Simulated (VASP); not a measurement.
# Si2N2O (Cmc2_1) in VASP: Born charges and dielectric tensor with LDA

Aim: the Born charges and dielectric tensor of Si2N2O with LDA.

Program: VASP 6.6.1. These are calculated values, not measurements. Logs are shortened: lines on timing, memory, paths and dates and some standing lists are left out, and cuts for length are marked.

## Step 1: The crystal as given

The structure is orthorhombic, space group Cmc2_1 (No. 36). The conventional cell has a = 8.890 Å, b = 5.504 Å, c = 4.859 Å, α = 90.00°, β = 90.00°, γ = 90.00°. Around Si (site symmetry 1) lie 1 O at 1.62 Å and 3 N at 1.72 to 1.73 Å. N (site symmetry 1) is surrounded by 3 Si at 1.72 to 1.73 Å. O (site symmetry m) is surrounded by 2 Si at 1.62 Å.

The cell comes from a database or a generator and needn't be the stable form of this composition.

## Step 2: Born charges and dielectric tensor, LDA

The input, INCAR:

```
PREC = Accurate
ENCUT = 600
EDIFF = 1E-8
ISMEAR = 0
SIGMA = 0.02
LREAL = F
LASPH = T
NELM = 80
ALGO = Normal
ISIF = 2
LWAVE = F
LCHARG = F
GGA = CA
LEPSILON = T
IBRION = 8
NSW = 1
```

The input, KPOINTS:

```
regular mesh
0
Gamma
  4 4 4
```

The input, POSCAR:

```
Si2N2O
1.0
    4.4448572500     -2.7520553700      0.0000000000
    4.4448572500      2.7520553700      0.0000000000
    0.0000000000      0.0000000000      4.8586145200
Si N O
4 4 2
Direct
    0.0266830900      0.3275866500      0.2706999400
    0.9733169100      0.6724133500      0.7706999400
    0.3275866500      0.0266830900      0.7706999400
    0.6724133500      0.9733169100      0.2706999400
    0.0956375800      0.3428833800      0.6150161600
    0.9043624200      0.6571166200      0.1150161600
    0.3428833800      0.0956375800      0.1150161600
    0.6571166200      0.9043624200      0.6150161600
    0.7912793000      0.2087207000      0.2212888100
    0.2087207000      0.7912793000      0.7212888100
```

Potentials or basis: VASP PAW LDA potentials, release 64 (Si, N, O).

Launch:

```
$ cat potpaw_LDA.64/Si/POTCAR potpaw_LDA.64/N/POTCAR potpaw_LDA.64/O/POTCAR > POTCAR
$ mpirun -np 1 vasp_std > vasp.out
```

OUTCAR:

```text
PREC = Accurate
   ENCUT = 600
   EDIFF = 1E-8
   ISMEAR = 0
   LREAL = F
   LASPH = T
   NELM = 80
   ISIF = 2
   GGA = CA
   LEPSILON = T
   IBRION = 8
   NSW = 1

 ion  position               nearest neighbor table
   1  0.027  0.328  0.271-   9 1.62   5 1.72   6 1.72   7 1.73   3 2.94   3 2.94   2 2.96   2 2.96
                             4 3.04   4 3.04
   2  0.973  0.672  0.771-  10 1.62   6 1.72   5 1.72   8 1.73   4 2.94   4 2.94   1 2.96   1 2.96
                             3 3.04   3 3.04
   3  0.328  0.027  0.771-  10 1.62   7 1.72   8 1.72   5 1.73   1 2.94   1 2.94   4 2.96   4 2.96
                             2 3.04   2 3.04
   4  0.672  0.973  0.271-   9 1.62   8 1.72   7 1.72   6 1.73   2 2.94   2 2.94   3 2.96   3 2.96
                             1 3.04   1 3.04
   5  0.096  0.343  0.615-   1 1.72   2 1.72   3 1.73
   6  0.904  0.657  0.115-   2 1.72   1 1.72   4 1.73
   7  0.343  0.096  0.115-   3 1.72   4 1.72   1 1.73
   8  0.657  0.904  0.615-   4 1.72   3 1.72   2 1.73
   9  0.791  0.209  0.221-   1 1.62   4 1.62
  10  0.209  0.791  0.721-   2 1.62   3 1.62

  LATTYP: Found a base centered orthorhombic cell.
 ALAT       =     5.5041107400
 B/A-ratio  =     1.6151045864
 C/A-ratio  =     0.8827247033

  Lattice vectors:

 A1 = (  -4.4448572500,  -2.7520553700,   0.0000000000)
[... 1071 lines left out ...]
  1Y     0.460983  -34.687404    1.172616    1.459203   -1.177637   -2.082122    0.422662    1.701563    2.224683   -1.547505    7.350180   -0.305366    0.179155    4.586429   -1.120018    5.919670   10.058264   -3.615745   -2.333982   11.779086    4.360578    0.401715   -1.856554   -0.462457   -3.413956    2.238170   -0.407549   -1.547945    0.007902    0.235380
  1Z    -1.822829    1.174008  -36.622205    0.691818    2.086047    6.204357   -0.464950   -2.231060    6.468404   -0.214021   -0.310014   -3.055514    3.205793   -1.144986   14.606517   -3.456209   -5.028310    5.081280   -1.094402    5.582520    4.986609   -0.476202    0.000316    0.462019    3.928413   -0.292169    3.115108   -0.297410    0.163648   -1.246575
  2X     1.686254    1.466290    0.703587  -39.468142    0.467198    1.811233    8.461954    1.558530   -0.222855   -1.046471   -0.410931    0.474702    4.981818    4.360307    3.568581    3.998340    0.278274   -3.239779   -1.304148   -0.538195   -1.048784    2.522942   -2.750420    1.392473   -0.221875   -0.180085   -0.406290   20.389327   -4.250968   -3.032868
  2Y     1.459203   -1.177637    2.082122    0.460983  -34.687404   -1.172616   -1.547505    7.350180    0.305366    0.422662    1.701563   -2.224683    5.919670   10.058264    3.615745    0.179155    4.586429    1.120018    0.401715   -1.856554    0.462457   -2.333982   11.779086   -4.360578   -1.547945    0.007902   -0.235380   -3.413956    2.238170    0.407549
  2Z    -0.691818   -2.086047    6.204357    1.822829   -1.174008  -36.622205    0.214021    0.310014   -3.055514    0.464950    2.231060    6.468404    3.456209    5.028310    5.081280   -3.205793    1.144986   14.606517    0.476202   -0.000316    0.462019    1.094402   -5.582520    4.986609    0.297410   -0.163648   -1.246575   -3.928413    0.292169    3.115108
  3X    -1.046471    0.410931   -0.474702    8.461954   -1.558530    0.222855  -39.468142   -0.467198   -1.811233    1.686254   -1.466290   -0.703587    2.522942    2.750420   -1.392473   -1.304148    0.538195    1.048784    3.998340   -0.278274    3.239779    4.981818   -4.360307   -3.568581   -0.221875    0.180085    0.406290   20.389327    4.250968    3.032868
  3Y    -0.422662    1.701563   -2.224683    1.547505    7.350180    0.305366   -0.460983  -34.687404   -1.172616   -1.459203   -1.177637    2.082122    2.333982   11.779086   -4.360578   -0.401715   -1.856554    0.462457   -0.179155    4.586429    1.120018   -5.919670   10.058264    3.615745    1.547945    0.007902   -0.235380    3.413956    2.238170    0.407549
  3Z    -0.464950    2.231060    6.468404   -0.214021    0.310014   -3.055514   -1.822829   -1.174008  -36.622205    0.691818   -2.086047    6.204357   -1.094402   -5.582520    4.986609   -0.476202   -0.000316    0.462019    3.205793    1.144986   14.606517   -3.456209    5.028310    5.081280   -0.297410   -0.163648   -1.246575    3.928413    0.292169    3.115108
  4X     8.461954   -1.558530   -0.222855   -1.046471    0.410931    0.474702    1.686254   -1.466290    0.703587  -39.468142   -0.467198    1.811233   -1.304148    0.538195   -1.048784    2.522942    2.750420    1.392473    4.981818   -4.360307    3.568581    3.998340   -0.278274   -3.239779   20.389327    4.250968   -3.032868   -0.221875    0.180085   -0.406290
  4Y     1.547505    7.350180   -0.305366   -0.422662    1.701563    2.224683   -1.459203   -1.177637   -2.082122   -0.460983  -34.687404    1.172616   -0.401715   -1.856554   -0.462457    2.333982   11.779086    4.360578   -5.919670   10.058264   -3.615745   -0.179155    4.586429   -1.120018    3.413956    2.238170   -0.407549    1.547945    0.007902    0.235380
  4Z     0.214021   -0.310014   -3.055514    0.464950   -2.231060    6.468404   -0.691818    2.086047    6.204357    1.822829    1.174008  -36.622205    0.476202    0.000316    0.462019    1.094402    5.582520    4.986609    3.456209   -5.028310    5.081280   -3.205793   -1.144986   14.606517   -3.928413   -0.292169    3.115108    0.297410    0.163648   -1.246575
  5X     3.989747    0.182735    3.191596    4.973899    5.924840    3.470881    2.532763    2.333469   -1.080022   -1.293258   -0.402051    0.461359  -16.035944  -11.456764   -7.677223   -0.107835    0.696068   -0.511242   -0.535285    0.045140    0.653390   -0.121948   -0.086206    0.007787    1.770085   -0.140064    1.422492    4.827777    2.902833    0.060982
  5Y     0.268321    4.598454   -1.135890    4.350978   10.073474    5.021494    2.762359   11.781092   -5.592550    0.548473   -1.852007    0.011859  -11.455488  -33.730155    2.592738    0.693224    0.765483   -0.877887   -0.045291    1.093330    0.920685    0.085784    6.382826   -0.351416   -0.478174   -0.454699   -0.307597    3.269814    1.342201   -0.281437
  5Z     3.215537   -1.120123   14.570000    3.545891    3.615632    5.120103   -1.370719   -4.360658    5.023927   -1.026561   -0.464185    0.424001   -7.665726    2.592837  -34.458508    0.523262    0.882500    3.697884    0.640700   -0.919162    4.971393   -0.022056   -0.347078   -0.158347    1.580996    0.041585    1.288012    0.578676    0.078652   -0.478465
  6X     4.973899    5.924840   -3.470881    3.989747    0.182735   -3.191596   -1.293258   -0.402051   -0.461359    2.532763    2.333469    1.080022   -0.107835    0.696068    0.511242  -16.035944  -11.456764    7.677223   -0.121948   -0.086206   -0.007787   -0.535285    0.045140   -0.653390    4.827777    2.902833   -0.060982    1.770085   -0.140064   -1.422492
  6Y     4.350978   10.073474   -5.021494    0.268321    4.598454    1.135890    0.548473   -1.852007   -0.011859    2.762359   11.781092    5.592550    0.693224    0.765483    0.877887  -11.455488  -33.730155   -2.592738    0.085784    6.382826    0.351416   -0.045291    1.093330   -0.920685    3.269814    1.342201    0.281437   -0.478174   -0.454699    0.307597
  6Z    -3.545891   -3.615632    5.120103   -3.215537    1.120123   14.570000    1.026561    0.464185    0.424001    1.370719    4.360658    5.023927   -0.523262   -0.882500    3.697884    7.665726   -2.592837  -34.458508    0.022056    0.347078   -0.158347   -0.640700    0.919162    4.971393   -0.578676   -0.078652   -0.478465   -1.580996   -0.041585    1.288012
  7X     2.532763   -2.333469   -1.080022   -1.293258    0.402051    0.461359    3.989747   -0.182735    3.191596    4.973899   -5.924840    3.470881   -0.535285   -0.045140    0.653390   -0.121948    0.086206    0.007787  -16.035944   11.456764   -7.677223   -0.107835   -0.696068   -0.511242    4.827777   -2.902833    0.060982    1.770085    0.140064    1.422492
  7Y    -2.762359   11.781092    5.592550   -0.548473   -1.852007   -0.011859   -0.268321    4.598454    1.135890   -4.350978   10.073474   -5.021494    0.045291    1.093330   -0.920685   -0.085784    6.382826    0.351416   11.455488  -33.730155   -2.592738   -0.693224    0.765483    0.877887   -3.269814    1.342201    0.281437    0.478174   -0.454699    0.307597
  7Z    -1.370719    4.360658    5.023927   -1.026561    0.464185    0.424001    3.215537    1.120123   14.570000    3.545891   -3.615632    5.120103    0.640700    0.919162    4.971393   -0.022056    0.347078   -0.158347   -7.665726   -2.592837  -34.458508    0.523262   -0.882500    3.697884    0.578676   -0.078652   -0.478465    1.580996   -0.041585    1.288012
  8X    -1.293258    0.402051   -0.461359    2.532763   -2.333469    1.080022    4.973899   -5.924840   -3.470881    3.989747   -0.182735   -3.191596   -0.121948    0.086206   -0.007787   -0.535285   -0.045140   -0.653390   -0.107835   -0.696068    0.511242  -16.035944   11.456764    7.677223    1.770085    0.140064   -1.422492    4.827777   -2.902833   -0.060982
  8Y    -0.548473   -1.852007    0.011859   -2.762359   11.781092   -5.592550   -4.350978   10.073474    5.021494   -0.268321    4.598454   -1.135890   -0.085784    6.382826   -0.351416    0.045291    1.093330    0.920685   -0.693224    0.765483   -0.877887   11.455488  -33.730155    2.592738    0.478174   -0.454699   -0.307597   -3.269814    1.342201   -0.281437
  8Z     1.026561   -0.464185    0.424001    1.370719   -4.360658    5.023927   -3.545891    3.615632    5.120103   -3.215537   -1.120123   14.570000    0.022056   -0.347078   -0.158347   -0.640700   -0.919162    4.971393   -0.523262    0.882500    3.697884    7.665726    2.592837  -34.458508   -1.580996    0.041585    1.288012   -0.578676    0.078652   -0.478465
  9X    20.386371   -3.410602    3.928490   -0.226915   -1.551840    0.299372   -0.226915    1.551840   -0.299372   20.386371    3.410602   -3.928490    1.767524   -0.477309    1.578395    4.826545    3.270445   -0.578551    4.826545   -3.270445    0.578551    1.767524    0.477309   -1.578395  -53.981399    0.000000    0.000000    0.474350    0.000000    0.000000
  9Y    -4.213286    2.223190   -0.315565   -0.138948   -0.005699   -0.144076    0.138948   -0.005699   -0.144076    4.213286    2.223190   -0.315565   -0.134939   -0.436625    0.043213    2.908611    1.360190   -0.080968   -2.908611    1.360190   -0.080968    0.134939   -0.436625    0.043213    0.000000   -6.483611    1.164668    0.000000    0.201499   -0.169876
  9Z     3.005058   -0.393376    3.120426   -0.435273   -0.222440   -1.252492    0.435273   -0.222440   -1.252492   -3.005058   -0.393376    3.120426    1.415442   -0.316213    1.285802   -0.067068    0.272979   -0.476052    0.067068    0.272979   -0.476052   -1.415442   -0.316213    1.285802    0.000000    1.155623   -5.888772    0.000000    0.162478    0.533402
 10X    -0.226915   -1.551840   -0.299372   20.386371   -3.410602   -3.928490   20.386371    3.410602    3.928490   -0.226915    1.551840    0.299372    4.826545    3.270445    0.578551    1.767524   -0.477309   -1.578395    1.767524    0.477309    1.578395    4.826545   -3.270445   -0.578551    0.474350    0.000000    0.000000  -53.981399    0.000000    0.000000
 10Y    -0.138948   -0.005699    0.144076   -4.213286    2.223190    0.315565    4.213286    2.223190    0.315565    0.138948   -0.005699    0.144076    2.908611    1.360190    0.080968   -0.134939   -0.436625   -0.043213    0.134939   -0.436625   -0.043213   -2.908611    1.360190    0.080968    0.000000    0.201499    0.169876    0.000000   -6.483611   -1.164668
 10Z     0.435273    0.222440   -1.252492   -3.005058    0.393376    3.120426    3.005058    0.393376    3.120426   -0.435273    0.222440   -1.252492    0.067068   -0.272979   -0.476052   -1.415442    0.316213    1.285802    1.415442    0.316213    1.285802   -0.067068   -0.272979   -0.476052    0.000000   -0.162478    0.533402    0.000000   -1.155623   -5.888772

 Eigenvectors and eigenvalues of the dynamical matrix
   1 f  =   32.020991 THz   201.193820 2PiTHz 1068.105291 cm-1   132.428119 meV
   2 f  =   31.994748 THz   201.028932 2PiTHz 1067.229925 cm-1   132.319587 meV
   3 f  =   29.224534 THz   183.623164 2PiTHz  974.825533 cm-1   120.862908 meV
   4 f  =   29.208215 THz   183.520624 2PiTHz  974.281165 cm-1   120.795415 meV
   5 f  =   29.102560 THz   182.856780 2PiTHz  970.756921 cm-1   120.358464 meV
   6 f  =   28.061880 THz   176.317990 2PiTHz  936.043550 cm-1   116.054557 meV
[... 19 lines left out ...]
  26 f  =    6.393049 THz    40.168714 2PiTHz  213.249171 cm-1    26.439516 meV
  27 f  =    5.368935 THz    33.734013 2PiTHz  179.088392 cm-1    22.204121 meV
  28 f/i=    0.003822 THz     0.024013 2PiTHz    0.127480 cm-1     0.015806 meV
  29 f/i=    0.003827 THz     0.024047 2PiTHz    0.127661 cm-1     0.015828 meV
  30 f/i=    0.005978 THz     0.037563 2PiTHz    0.199415 cm-1     0.024724 meV

 MACROSCOPIC STATIC DIELECTRIC TENSOR IONIC CONTRIBUTION
 ------------------------------------------------------
           2.389624     0.000000     0.000000
           0.000000     2.919126    -0.000000
           0.000000    -0.000000     3.170709
 ------------------------------------------------------

 ELASTIC MODULI CONTR FROM IONIC RELAXATION (kBar)
 Direction    XX          YY          ZZ          XY          YZ          ZX
 --------------------------------------------------------------------------------
 XX       -2266.4857   -101.2876     42.2088      0.0000      0.0000     -0.0000
 YY        -101.2876  -2004.0876   -470.5664     -0.0000      0.0000      0.0000
 ZZ          42.2088   -470.5664  -1807.0075     -0.0000      0.0000     -0.0000
 XY          -0.0000     -0.0000     -0.0000   -596.2013     -0.0000     -0.0000
 YZ           0.0000      0.0000      0.0000     -0.0000   -372.0007     -0.0000
 ZX           0.0000     -0.0000     -0.0000     -0.0000     -0.0000   -357.5823
 --------------------------------------------------------------------------------

 PIEZOELECTRIC TENSOR IONIC CONTR  for field in x, y, z        (C/m^2)
          XX          YY          ZZ          XY          YZ          ZX
  --------------------------------------------------------------------------------
  x    -0.00000     0.00000     0.00000    -0.00000    -0.00000    -0.35121
  y    -0.00000    -0.00000    -0.00000    -0.00000    -0.57406    -0.00000
  z    -0.35544    -0.55523     0.76491     0.00000    -0.00000    -0.00000
```

Wall time 20 min (1 thread of Intel Xeon 6975P-C (Granite Rapids), shared host); peak memory 0.56 GiB.

Results:

| Quantity | Value |
| --- | --- |
| Band gap on the k mesh | 4.92 eV, direct |
| Electronic dielectric tensor (diagonal) | 3.15, 3.41, 3.55 |
| Born charges (mean of the diagonal) | Si +3.32; N -2.33; O -1.98 e |
| Highest phonon frequency at Γ, LO-TO splitting left out | 1068 cm⁻¹ |

Phonon frequencies in cm⁻¹ (negative: imaginary):
```csv
q point,frequencies
"(0.000, 0.000, 0.000)",0 0 0 179 213 243 270 311 359 396 419 422 441 475 501 611 639 667 716 720 880 889 903 915 936 971 974 975 1067 1068
```

Electronic dielectric tensor:
```
3.15 0.00 0.00
0.00 3.41 0.00
0.00 0.00 3.55
```

Born effective charge tensors (e):
atom 1, Si
```
 3.28  0.01  0.02
 0.37  3.27 -0.02
-0.11  0.00  3.40
```
atom 2, Si
```
 3.28  0.01 -0.02
 0.37  3.27  0.02
 0.11  0.00  3.40
```
atom 3, Si
```
 3.28 -0.01  0.02
-0.37  3.27  0.02
-0.11  0.00  3.40
```
atom 4, Si
```
 3.28 -0.01 -0.02
-0.37  3.27 -0.02
 0.11  0.00  3.40
```
atom 5, N
```
-1.56 -0.49 -0.30
-0.52 -2.66  0.08
-0.23  0.13 -2.76
```
atom 6, N
```
-1.56 -0.49  0.30
-0.52 -2.66 -0.08
 0.23 -0.13 -2.76
```
atom 7, N
```
-1.56  0.49 -0.30
 0.52 -2.66 -0.08
-0.23 -0.13 -2.76
```
atom 8, N
```
-1.56  0.49  0.30
 0.52 -2.66  0.08
 0.23  0.13 -2.76
```
atom 9, O
```
-3.45  0.00  0.00
 0.00 -1.22  0.03
 0.00 -0.02 -1.28
```
atom 10, O
```
-3.45  0.00  0.00
 0.00 -1.22 -0.03
 0.00  0.02 -1.28
```

As with any semilocal functional, this LDA gap is likely too small.
